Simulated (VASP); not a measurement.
# InAs (P6_3mc) in VASP: further runs

One crystal, InAs, is run at these levels: PBE; tasks: single point.

Everything below comes from runs of VASP 6.6.1. Logs are shortened: lines on timing, memory, paths and dates and some standing lists are left out, and cuts for length are marked.

### 1 The crystal as given

It takes space group P6_3mc (No. 186, hexagonal). The conventional cell has a = 4.311 Å, b = 4.311 Å, c = 7.089 Å, α = 90.00°, β = 90.00°, γ = 120.00°. Around In (site symmetry 3m) lie 4 As at 2.64 to 2.65 Å. As (site symmetry 3m) is surrounded by 4 In at 2.64 to 2.65 Å.

Measurements of this composition are mostly on another form, of space group No. 216.

### 2 Single point, PBE

Contents of INCAR:

```
  PREC = Accurate
  ENCUT = 520
  EDIFF = 1E-6
  ISMEAR = 0
  SIGMA = 0.020999999999999998
  LREAL = False
  LASPH = True
  NELM = 100
  ALGO = Normal
  ISIF = 2
  LWAVE = False
  LCHARG = False
  GGA = PE
  NBANDS = 26
```

Contents of KPOINTS:

```
Automatic mesh
0
Gamma
  7 7 4
```

Contents of POSCAR:

```
InAs
1.0
    4.3113997005      0.0000000000      0.0000000000
   -2.1556998503      3.7337816665      0.0000000000
    0.0000000000      0.0000000000      7.0887855800
In As
2 2
Direct
    0.3333333333      0.6666666667      0.0005881400
    0.6666666667      0.3333333333      0.5005881400
    0.3333333333      0.6666666667      0.3749118600
    0.6666666667      0.3333333333      0.8749118600
```

Potentials or basis: VASP PAW PBE potentials, release 64 (In_d, As).

Command:

```bash
$ cat potpaw_PBE.64/In_d/POTCAR potpaw_PBE.64/As/POTCAR > POTCAR
$ mpirun -np 1 vasp_std > vasp.out
```

OUTCAR:

```text
PREC = Accurate
   ENCUT = 520
   EDIFF = 1E-6
   ISMEAR = 0
   LREAL = False
   LASPH = True
   NELM = 100
   ISIF = 2
   GGA = PE

 ion  position               nearest neighbor table
   1  0.333  0.667  0.001-   4 2.64   4 2.64   4 2.64   3 2.65
   2  0.667  0.333  0.501-   3 2.64   3 2.64   3 2.64   4 2.65
   3  0.333  0.667  0.375-   2 2.64   2 2.64   2 2.64   1 2.65
   4  0.667  0.333  0.875-   1 2.64   1 2.64   1 2.64   2 2.65

  LATTYP: Found a hexagonal cell.
 ALAT       =     4.3113997005
 C/A-ratio  =     1.6441958697

  Lattice vectors:

 A1 = (   4.3113997005,   0.0000000000,   0.0000000000)
 A2 = (  -2.1556998503,   3.7337816665,   0.0000000000)
 A3 = (   0.0000000000,   0.0000000000,   7.0887855800)

Analysis of symmetry for initial positions (statically):
=====================================================================
 Subroutine PRICEL returns:
 Original cell was already a primitive cell.

 Routine SETGRP: Setting up the symmetry group for a
 hexagonal supercell.

 Subroutine GETGRP returns: Found 12 space group operations
 (whereof  6 operations were pure point group operations)
 out of a pool of 24 trial point group operations.

The static configuration has the point symmetry C_3v.
 The point group associated with its full space group is C_6v.

Analysis of symmetry for dynamics (positions and initial velocities):
=====================================================================
 Subroutine PRICEL returns:
 Original cell was already a primitive cell.

 Routine SETGRP: Setting up the symmetry group for a
 hexagonal supercell.

 Subroutine GETGRP returns: Found 12 space group operations
 (whereof  6 operations were pure point group operations)
 out of a pool of 24 trial point group operations.

The dynamic configuration has the point symmetry C_3v.
 The point group associated with its full space group is C_6v.

 Subroutine INISYM returns: Found 12 space group operations
 (whereof  6 operations are pure point group operations),
 and found     1 'primitive' translations

----------------------------------------------------------------------------------------

                                     Primitive cell

  volume of cell :     114.1140

  direct lattice vectors                    reciprocal lattice vectors
     4.311399700  0.000000000  0.000000000     0.231943236  0.133912490  0.000000000
    -2.155699850  3.733781667  0.000000000     0.000000000  0.267824980  0.000000000
     0.000000000  0.000000000  7.088785580     0.000000000  0.000000000  0.141067887

  length of vectors
     4.311399700  4.311399701  7.088785580     0.267824980  0.267824980  0.141067887

  position of ions in fractional coordinates (direct lattice)
     0.333333333  0.666666667  0.000588140
     0.666666667  0.333333333  0.500588140
     0.333333333  0.666666667  0.374911860
     0.666666667  0.333333333  0.874911860

  ion indices of the primitive-cell ions
   primitive index   ion index
                 1           1
                 2           2
                 3           3
                 4           4

----------------------------------------------------------------------------------------

 KPOINTS: Automatic mesh

Automatic generation of k-mesh.
 Grid dimensions read from file:
 generate k-points for:    7    7    4

 Generating k-lattice:

  Cartesian coordinates                     Fractional coordinates (reciprocal lattice)
     0.033134748  0.019130356  0.000000000     0.142857143 -0.000000000  0.000000000
     0.000000000  0.038260711  0.000000000     0.000000000  0.142857143  0.000000000
     0.000000000  0.000000000  0.035266972     0.000000000  0.000000000  0.250000000

  Length of vectors
     0.038260711  0.038260711  0.035266972

  Shift w.r.t. Gamma in fractional coordinates (k-lattice)
     0.000000000  0.000000000  0.000000000

 Subroutine IBZKPT returns following result:
 ===========================================

 Found     24 irreducible k-points:

 Following reciprocal coordinates:
            Coordinates               Weight
  0.000000  0.000000  0.000000      1.000000
  0.142857 -0.000000  0.000000      6.000000
  0.285714 -0.000000  0.000000      6.000000
  0.428571  0.000000  0.000000      6.000000
  0.142857  0.142857  0.000000      6.000000
  0.285714  0.142857  0.000000     12.000000
[... 16 lines left out ...]
  0.428571  0.142857  0.500000      6.000000
  0.285714  0.285714  0.500000      6.000000
   k-points           NKPTS =     24   k-points in BZ     NKDIM =     24   number of bands    NBANDS=     26
   number of dos      NEDOS =    301   number of ions     NIONS =      4
   total plane-waves  NPLWV =  55296
   dimension x,y,z NGX =    32 NGY =   32 NGZ =   54
   dimension x,y,z NGXF=    64 NGYF=   64 NGZF=  108
   ions per type =               2   2
   NGX,Y,Z   is equivalent  to a cutoff of  12.34, 12.34, 12.66 a.u.
   NGXF,Y,Z  is equivalent  to a cutoff of  24.68, 24.68, 25.33 a.u.
 SYSTEM =  unknown system
   PREC   = accura    normal or accurate (medium, high low for compatibility)
   ISTART =      0    job   : 0-new  1-cont  2-samecut
   ICHARG =      2    charge: 1-file 2-atom 10-const
   ISPIN  =      1    spin polarized calculation?
   LNONCOLLINEAR =      F non collinear calculations
   LSORBIT =      F    spin-orbit coupling
   LASPH  =      T    aspherical Exc in radial PAW
   ENCUT  =  520.0 eV  38.22 Ry    6.18 a.u.   8.02  8.02 13.18*2*pi/ulx,y,z
   NELM   =    100;   NELMIN=  2; NELMDL= -5     # of ELM steps
   EDIFF  = 0.1E-05   stopping-criterion for ELM
   LREAL  =      F    real-space projection
   EDIFFG = 0.1E-04   stopping-criterion for IOM
   NSW    =      0    number of steps for IOM
   IBRION =     -1    ionic relax: 0-MD 1-quasi-New 2-CG
   NFREE  =      0    steps in history (QN), initial steepest desc. (CG)
   ISIF   =      2    stress and relaxation
   ISYM   =      2    0-nonsym 1-usesym 2-fastsym
   POTIM  = 0.5000    time-step for ionic-motion
   TEBEG  =    0.0;   TEEND  =   0.0 temperature during run
   PSTRESS=    0.0 pullay stress
   NELECT =      36.0000    total number of electrons
   NUPDOWN=      -1.0000    fix difference up-down
   EMIN   =  10.00;   EMAX   =-10.00  energy-range for DOS
   EFERMI =   0.00;   METHOD = LEGACY
   ISMEAR =     0;   SIGMA  =   0.02  broadening in eV -4-tet -1-fermi 0-gaus
   EFERMI_NEDOS =   21; number of points for ismear=-14 and -15
   IALGO  =     38    algorithm
   IMIX   =      4    mixing-type and parameters
     AMIX     =   0.40;   BMIX     =  1.00
     AMIX_MAG =   1.60;   BMIX_MAG =  1.00
  volume/ion in A,a.u.               =      28.53       192.52
  Fermi-wavevector in a.u.,A,eV,Ry     =   1.114455  2.106015 16.898580  1.242011
  Thomas-Fermi vector in A             =   2.251050
   LORBIT       =      0    0 simple, 1 ext, 2 COOP (PROOUT), +10 PAW based schemes
   GGA     = PE    functional components
   LHFCALC =     F    Hartree Fock is set to
   AEXX    =    0.0000 exact exchange contribution
   IVDW    =     0    specifies the selected vdW correction
   LEPSILON=     F    determine dielectric tensor
   LRPA    =     F    only Hartree local field effects (RPA)
 non-spin polarized calculation
 Gauss-broadening in eV      SIGMA  =   0.02
  energy-cutoff  :      520.00
  volume of cell :      114.11
 maximum number of plane-waves:      3091
   NGX = 17   NGY = 17   NGZ = 27

 number of electron      36.0000008 magnetization

 Free energy of the ion-electron system (eV)
  ---------------------------------------------------
  ext. energy  EPLUGINS =         0.00000000
  ---------------------------------------------------
  free energy    TOTEN  =       -15.37077059 eV

  energy without entropy =      -15.37064969  energy(sigma->0) =      -15.37071014

 E-fermi :   4.2453     XC(G=0):  -8.9481

 val. band max:        4.2453043797   @ k =   0.0000   0.0000   0.0000
 cond. band min:       4.2453044093   @ k =   0.0000   0.0000   0.0000
 fundamental gap:      0.0000000296
 Fermi energy:         4.2453043946

 k-point     1 :       0.0000    0.0000    0.0000
  band No.  band energies     occupation
      1     -10.2476      2.00000
      2     -10.1395      2.00000
      3     -10.1354      2.00000
      4     -10.1354      2.00000
      5     -10.1177      2.00000
      6     -10.1177      2.00000
[... 18 lines left out ...]
     25       9.5126      0.00000
     26      11.3853      0.00000

 k-point     2 :       0.1429   -0.0000    0.0000
  band No.  band energies     occupation
      1     -10.2581      2.00000
      2     -10.1589      2.00000
      3     -10.1327      2.00000
      4     -10.1287      2.00000
      5     -10.1091      2.00000
      6     -10.1090      2.00000
[... 18 lines left out ...]
     25      10.1252      0.00000
     26      10.6951      0.00000

 k-point     3 :       0.2857   -0.0000    0.0000
  band No.  band energies     occupation
      1     -10.2802      2.00000
      2     -10.2081      2.00000
      3     -10.1201      2.00000
      4     -10.1164      2.00000
      5     -10.0907      2.00000
      6     -10.0893      2.00000
[... 18 lines left out ...]
     25      10.7364      0.00000
     26      10.9166      0.00000

 k-point     4 :       0.4286    0.0000    0.0000
  band No.  band energies     occupation
      1     -10.2958      2.00000
      2     -10.2467      2.00000
      3     -10.1114      2.00000
      4     -10.1098      2.00000
      5     -10.0774      2.00000
      6     -10.0736      2.00000
[... 18 lines left out ...]
     25      11.3598      0.00000
     26      12.4419      0.00000
[... 496 lines left out ...]
      1     -10.2612      2.00000
      2     -10.2612      2.00000
      3     -10.1019      2.00000
      4     -10.1019      2.00000
      5     -10.0941      2.00000
      6     -10.0941      2.00000
[... 18 lines left out ...]
     25      10.5500      0.00000
     26      10.5500      0.00000

 k-point    23 :       0.4286    0.1429    0.5000
  band No.  band energies     occupation
      1     -10.2726      2.00000
      2     -10.2726      2.00000
      3     -10.0964      2.00000
      4     -10.0964      2.00000
      5     -10.0920      2.00000
      6     -10.0920      2.00000
[... 18 lines left out ...]
     25      11.6709      0.00000
     26      11.6709      0.00000

 k-point    24 :       0.2857    0.2857    0.5000
  band No.  band energies     occupation
      1     -10.2707      2.00000
      2     -10.2707      2.00000
      3     -10.0964      2.00000
      4     -10.0964      2.00000
      5     -10.0915      2.00000
      6     -10.0915      2.00000
[... 18 lines left out ...]
     25      10.7002      0.00000
     26      10.7002      0.00000

------------------------ aborting loop because EDIFF is reached ----------------------------------------

  FORCE on cell =-STRESS in cart. coord.  units (eV):
  Direction    XX          YY          ZZ          XY          YZ          ZX
  --------------------------------------------------------------------------------------
  -------------------------------------------------------------------------------------
  Total        1.4514155      1.4514155      1.4019378     -0.0000000      0.0000000      0.0000000
  in kB       20.3780813     20.3780813     19.6834078     -0.0000000      0.0000000      0.0000000
  external PRESSURE =      20.1465235 kB  Pullay stress =       0.0000000 kB

 VOLUME and BASIS-vectors are now :
 -----------------------------------------------------------------------------
  energy-cutoff  :      520.00
  volume of cell :      114.11
      direct lattice vectors                 reciprocal lattice vectors
     4.311399700  0.000000000  0.000000000     0.231943236  0.133912490  0.000000000
    -2.155699850  3.733781667  0.000000000     0.000000000  0.267824980  0.000000000
     0.000000000  0.000000000  7.088785580     0.000000000  0.000000000  0.141067887

 POSITION                                       TOTAL-FORCE (eV/Angst)
 -----------------------------------------------------------------------------------
     -0.00000      2.48919      0.00417         0.000000     -0.000000      0.010255
      2.15570      1.24459      3.54856         0.000000     -0.000000      0.010255
     -0.00000      2.48919      2.65767         0.000000      0.000000     -0.010255
      2.15570      1.24459      6.20206        -0.000000     -0.000000     -0.010255
 -----------------------------------------------------------------------------------
    total drift:                               -0.000000      0.000000      0.000396

  FREE ENERGIE OF THE ION-ELECTRON SYSTEM (eV)
  ---------------------------------------------------
  free  energy   TOTEN  =       -15.3707705866 eV

  energy  without entropy=      -15.3706496888  energy(sigma->0) =      -15.37071014
```

Run time: 45 s. Hardware: 1 thread of Intel Xeon Platinum 8488C (Sapphire Rapids), shared host; peak memory 0.25 GiB.

What came out:

| Quantity | Value |
| --- | --- |
| Free energy | -15.3708 eV |
| Pressure | 2.0 GPa |
| Largest force | 0.010 eV/Å |
| Band gap on the k mesh | none (metal or under the smearing width) |

Forces on the atoms (eV/Å):
```
In   0.000  0.000  0.010
In   0.000  0.000  0.010
As   0.000  0.000 -0.010
As   0.000  0.000 -0.010
```

Levels at points of the mesh, in eV from the Fermi level:
```csv
k point,band 14,band 15,band 16,band 17,band 18,band 19,band 20,band 21,band 22,band 23
"(0.00, 0.00, 0.00)",-1.01,-1.01,-0.35,-0.09,0.00,0.00,0.67,3.74,3.74,4.03
"(0.00, 0.00, 0.50)",-3.72,-0.56,-0.56,-0.56,-0.56,1.21,1.21,4.37,4.37,4.37
```

Caveat: this crystal is a semiconductor, whose small gap the functional closes, so the metal is an error of the method.

### 3 Single point, PBE

Contents of INCAR:

```
SYSTEM = InAs
PREC = Accurate ; ENCUT = 520
EDIFF = 1E-6 ; ISMEAR = 0
SIGMA = 0.028999999999999998 ; LREAL = .FALSE.
LASPH = .TRUE. ; NELM = 60
ALGO = Normal ; ISIF = 2
LWAVE = .FALSE. ; LCHARG = .FALSE.
GGA = PE ; NBANDS = 26
```

Contents of KPOINTS:

```
Automatic mesh
0
G
  7 7 4
  0 0 0
```

POSCAR is that of step 2.

Potentials or basis: VASP PAW PBE potentials, release 64 (In_d, As).

Command:

```bash
$ cat potpaw_PBE.64/In_d/POTCAR potpaw_PBE.64/As/POTCAR > POTCAR
$ mpirun -np 1 vasp_std > vasp.out
```

It took 28 s on 1 thread of Intel Xeon 6975P-C (Granite Rapids), shared host; peak memory 0.25 GiB.

It converged, with:

- Free energy: -15.3708 eV
- Pressure: 2.0 GPa
- Largest force: 0.010 eV/Å
- Band gap on the k mesh: none (metal or under the smearing width)

Forces in eV/Å, atoms in the order of the input:
```
In   0.000  0.000  0.010
In   0.000  0.000  0.010
As   0.000  0.000 -0.010
As   0.000  0.000 -0.010
```

Levels at points of the mesh, in eV from the Fermi level:
| k point | band 16 | band 17 | band 18 | band 19 | band 20 | band 21 |
| --- | --- | --- | --- | --- | --- | --- |
| (0.00, 0.00, 0.00) | -0.35 | -0.09 | 0.00 | 0.00 | 0.67 | 3.74 |
| (0.00, 0.00, 0.50) | -0.56 | -0.56 | -0.56 | 1.21 | 1.21 | 4.37 |

Caveat: this crystal is a semiconductor, whose small gap the functional closes, so the metal is an error of the method.
